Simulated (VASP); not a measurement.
# CsBr (Fm-3m) in VASP: notebook

The runs below take CsBr through single point, with PBE.

Everything below comes from runs of VASP 6.6.1. Logs are shortened: lines on timing, memory, paths and dates and some standing lists are left out, and cuts for length are marked.

## 1. The structure

Symmetry: Fm-3m, No. 225, cubic system. The conventional cell has a = 7.322 Å, b = 7.322 Å, c = 7.322 Å, α = 90.00°, β = 90.00°, γ = 90.00°. Cs (site symmetry m-3m) is surrounded by 6 Br at 3.66 Å. Br (site symmetry m-3m) has 6 Cs at 3.66 Å as nearest neighbours.

The cell comes from a database or a generator and needn't be the stable form of this composition.

## 2. Single point, PBE

Input file INCAR:

```
  PREC = Accurate
  ENCUT = 450
  EDIFF = 1E-6
  ISMEAR = 0
  SIGMA = 0.02
  LREAL = False
  LASPH = True
  NELM = 100
  ALGO = Fast
  ISIF = 2
  LWAVE = False
  LCHARG = False
  GGA = PE
  NBANDS = 15
```

Input file KPOINTS:

```
Automatic mesh
0
Gamma
  4 4 4
```

Input file POSCAR:

```
CsBr
1.0
    0.0000000000      3.6610350593      3.6610350593
    3.6610350593      0.0000000000      3.6610350593
    3.6610350593      3.6610350593      0.0000000000
Cs Br
1 1
Direct
    0.0000000000      0.0000000000      0.0000000000
    0.5000000000      0.5000000000      0.5000000000
```

Potentials or basis: VASP PAW PBE potentials, release 64 (Cs_sv_GW, Br_GW).

Started as:

```
cat potpaw_PBE.64/Cs_sv_GW/POTCAR potpaw_PBE.64/Br_GW/POTCAR > POTCAR
mpirun -np 1 vasp_std > vasp.out
```

OUTCAR:

```text
PREC = Accurate
   ENCUT = 450
   EDIFF = 1E-6
   ISMEAR = 0
   LREAL = False
   LASPH = True
   NELM = 100
   ISIF = 2
   GGA = PE

 ion  position               nearest neighbor table
   1  0.000  0.000  0.000-
   2  0.500  0.500  0.500-

  LATTYP: Found a face centered cubic cell.
 ALAT       =     7.3220701186

  Lattice vectors:

 A1 = (   0.0000000000,   3.6610350593,   3.6610350593)
 A2 = (   3.6610350593,   0.0000000000,   3.6610350593)
 A3 = (   3.6610350593,   3.6610350593,   0.0000000000)

Analysis of symmetry for initial positions (statically):
=====================================================================
 Subroutine PRICEL returns:
 Original cell was already a primitive cell.

 Routine SETGRP: Setting up the symmetry group for a
 face centered cubic supercell.

 Subroutine GETGRP returns: Found 48 space group operations
 (whereof 48 operations were pure point group operations)
 out of a pool of 48 trial point group operations.

The static configuration has the point symmetry O_h .

Analysis of symmetry for dynamics (positions and initial velocities):
=====================================================================
 Subroutine PRICEL returns:
 Original cell was already a primitive cell.

 Routine SETGRP: Setting up the symmetry group for a
 face centered cubic supercell.

 Subroutine GETGRP returns: Found 48 space group operations
 (whereof 48 operations were pure point group operations)
 out of a pool of 48 trial point group operations.

The dynamic configuration has the point symmetry O_h .

 Subroutine INISYM returns: Found 48 space group operations
 (whereof 48 operations are pure point group operations),
 and found     1 'primitive' translations

----------------------------------------------------------------------------------------

                                     Primitive cell

  volume of cell :      98.1390

  direct lattice vectors                    reciprocal lattice vectors
     0.000000000  3.661035059  3.661035059    -0.136573398  0.136573398  0.136573398
     3.661035059  0.000000000  3.661035059     0.136573398 -0.136573398  0.136573398
     3.661035059  3.661035059  0.000000000     0.136573398  0.136573398 -0.136573398

  length of vectors
     5.177485433  5.177485433  5.177485433     0.236552065  0.236552065  0.236552065

  position of ions in fractional coordinates (direct lattice)
[... 71 lines left out ...]
   TEBEG  =    0.0;   TEEND  =   0.0 temperature during run
   PSTRESS=    0.0 pullay stress
   NELECT =      16.0000    total number of electrons
   NUPDOWN=      -1.0000    fix difference up-down
   EMIN   =  10.00;   EMAX   =-10.00  energy-range for DOS
   EFERMI =   0.00;   METHOD = LEGACY
   ISMEAR =     0;   SIGMA  =   0.02  broadening in eV -4-tet -1-fermi 0-gaus
   EFERMI_NEDOS =   21; number of points for ismear=-14 and -15
   IALGO  =     68    algorithm
   IMIX   =      4    mixing-type and parameters
     AMIX     =   0.40;   BMIX     =  1.00
     AMIX_MAG =   1.60;   BMIX_MAG =  1.00
  volume/ion in A,a.u.               =      49.07       331.14
  Fermi-wavevector in a.u.,A,eV,Ry     =   0.894336  1.690051 10.882453  0.799838
  Thomas-Fermi vector in A             =   2.016529
   LORBIT       =      0    0 simple, 1 ext, 2 COOP (PROOUT), +10 PAW based schemes
   GGA     = PE    functional components
   LHFCALC =     F    Hartree Fock is set to
   AEXX    =    0.0000 exact exchange contribution
   IVDW    =     0    specifies the selected vdW correction
   LEPSILON=     F    determine dielectric tensor
   LRPA    =     F    only Hartree local field effects (RPA)
 non-spin polarized calculation
 RMM-DIIS sequential band-by-band and
 Gauss-broadening in eV      SIGMA  =   0.02
  energy-cutoff  :      450.00
  volume of cell :       98.14
 maximum number of plane-waves:      2148
   NGX = 17   NGY = 17   NGZ = 17

 number of electron      15.9999998 magnetization

 Free energy of the ion-electron system (eV)
  ---------------------------------------------------
  ext. energy  EPLUGINS =         0.00000000
  ---------------------------------------------------
  free energy    TOTEN  =        -7.78323071 eV

  energy without entropy =       -7.78323071  energy(sigma->0) =       -7.78323071

 E-fermi :  -0.8516     XC(G=0):  -6.9915

 val. band max:       -0.9686363959   @ k =   0.0000   0.0000   0.0000
 cond. band min:       3.3672902838   @ k =   0.0000   0.0000   0.0000
 fundamental gap:      4.3359266797
 Fermi energy:        -0.8515928667

 k-point     1 :       0.0000    0.0000    0.0000
  band No.  band energies     occupation
      1     -20.3326      2.00000
      2     -12.9930      2.00000
      3      -7.0984      2.00000
      4      -7.0984      2.00000
      5      -7.0984      2.00000
      6      -0.9686      2.00000
      7      -0.9686      2.00000
      8      -0.9686      2.00000
      9       3.3673      0.00000
     10       5.5055      0.00000
     11       5.5055      0.00000
     12       5.5055      0.00000
     13       6.2686      0.00000
     14       6.2686      0.00000
[... 113 lines left out ...]
      2     -13.0001      2.00000
      3      -7.2981      2.00000
      4      -7.2981      2.00000
      5      -7.1109      2.00000
      6      -1.3632      2.00000
      7      -1.0650      2.00000
      8      -1.0650      2.00000
      9       5.4215      0.00000
     10       5.4215      0.00000
     11       6.4237      0.00000
     12       7.1867      0.00000
     13       8.4506      0.00000
     14       8.5080      0.00000
     15       9.7478      0.00000

------------------------ aborting loop because EDIFF is reached ----------------------------------------

  FORCE on cell =-STRESS in cart. coord.  units (eV):
  Direction    XX          YY          ZZ          XY          YZ          ZX
  --------------------------------------------------------------------------------------
  -------------------------------------------------------------------------------------
  Total        0.1724427      0.1724427      0.1724427     -0.0000000      0.0000000     -0.0000000
  in kB        2.8152291      2.8152291      2.8152291     -0.0000000      0.0000000     -0.0000000
  external PRESSURE =       2.8152291 kB  Pullay stress =       0.0000000 kB

 VOLUME and BASIS-vectors are now :
 -----------------------------------------------------------------------------
  energy-cutoff  :      450.00
  volume of cell :       98.14
      direct lattice vectors                 reciprocal lattice vectors
     0.000000000  3.661035059  3.661035059    -0.136573398  0.136573398  0.136573398
     3.661035059  0.000000000  3.661035059     0.136573398 -0.136573398  0.136573398
     3.661035059  3.661035059  0.000000000     0.136573398  0.136573398 -0.136573398

 POSITION                                       TOTAL-FORCE (eV/Angst)
 -----------------------------------------------------------------------------------
      0.00000      0.00000      0.00000        -0.000000      0.000000     -0.000000
      3.66104      3.66104      3.66104         0.000000     -0.000000      0.000000
 -----------------------------------------------------------------------------------
    total drift:                                0.000000      0.000000      0.000000

  FREE ENERGIE OF THE ION-ELECTRON SYSTEM (eV)
  ---------------------------------------------------
  free  energy   TOTEN  =        -7.7832307074 eV

  energy  without entropy=       -7.7832307074  energy(sigma->0) =       -7.78323071
```

OSZICAR:

```text
N       E                     dE             d eps       ncg     rms          rms(c)
DAV:   1     0.110255743156E+03    0.11026E+03   -0.49633E+03   240   0.740E+02
DAV:   2     0.297644935329E+01   -0.10728E+03   -0.97665E+02   419   0.189E+02
DAV:   3    -0.785632035948E+01   -0.10833E+02   -0.10764E+02   317   0.705E+01
DAV:   4    -0.825344849024E+01   -0.39713E+00   -0.39666E+00   310   0.142E+01
DAV:   5    -0.826954880047E+01   -0.16100E-01   -0.16099E-01   310   0.326E+00    0.317E+00
RMM:   6    -0.784175917219E+01    0.42779E+00   -0.42594E-01   266   0.248E+00    0.247E+00
RMM:   7    -0.777484866049E+01    0.66911E-01   -0.38701E-01   302   0.230E+00    0.169E+00
RMM:   8    -0.778857117630E+01   -0.13723E-01   -0.45283E-02   268   0.146E+00    0.583E-01
RMM:   9    -0.778347243148E+01    0.50987E-02   -0.96356E-03   333   0.654E-01    0.195E-01
RMM:  10    -0.778409790423E+01   -0.62547E-03   -0.80844E-04   328   0.180E-01    0.247E-01
RMM:  11    -0.778349161214E+01    0.60629E-03   -0.81792E-03   308   0.339E-01    0.761E-02
RMM:  12    -0.778330673278E+01    0.18488E-03   -0.36969E-04   311   0.123E-01    0.582E-02
RMM:  13    -0.778331099825E+01   -0.42655E-05   -0.65164E-05   347   0.582E-02    0.673E-02
RMM:  14    -0.778324728910E+01    0.63709E-04   -0.65904E-04   337   0.873E-02    0.421E-02
RMM:  15    -0.778323595708E+01    0.11332E-04   -0.32952E-05   284   0.317E-02    0.153E-02
RMM:  16    -0.778323217469E+01    0.37824E-05   -0.11109E-05   266   0.192E-02    0.821E-03
RMM:  17    -0.778323061859E+01    0.15561E-05   -0.80777E-06   289   0.155E-02    0.170E-03
RMM:  18    -0.778323070739E+01   -0.88800E-07   -0.12825E-06   224   0.866E-03
   1 F= -.77832307E+01 E0= -.77832307E+01  d E =-.707367E-18
```

stdout:

```text
POSCAR found type information on POSCAR CsBr
 POSCAR found :  2 types and       2 ions
 scaLAPACK will be used
 LDA part: xc-table for (Slater+PW92), standard interpolation
 POSCAR, INCAR and KPOINTS ok, starting setup
 FFT: planning ... GRIDC
 FFT: planning ... GRID_SOFT
 FFT: planning ... GRID
 WAVECAR not read
 entering main loop
```

Wall time 16 s (1 thread of Intel Xeon Platinum 8488C (Sapphire Rapids), shared host); peak memory 0.2 GiB.

What came out:

| Property | Result |
| --- | --- |
| Free energy | -7.7832 eV |
| Pressure | 0.3 GPa |
| Band gap on the k mesh | 4.34 eV, direct |

Levels at points of the mesh, in eV from the valence-band top:
| k point | band 6 | band 7 | band 8 | band 9 | band 10 | band 11 |
| --- | --- | --- | --- | --- | --- | --- |
| (0.00, 0.00, 0.00) | 0.00 | 0.00 | 0.00 | 4.34 | 6.47 | 6.47 |
| (0.50, 0.00, 0.00) | -0.69 | -0.34 | -0.34 | 6.72 | 6.89 | 8.16 |
| (0.50, 0.50, 0.00) | -0.12 | -0.03 | -0.03 | 5.10 | 6.66 | 8.13 |

Caveat: spin-orbit coupling is left out, which moves the levels of the heavy elements.

(Part 1 of 2 ends here.)
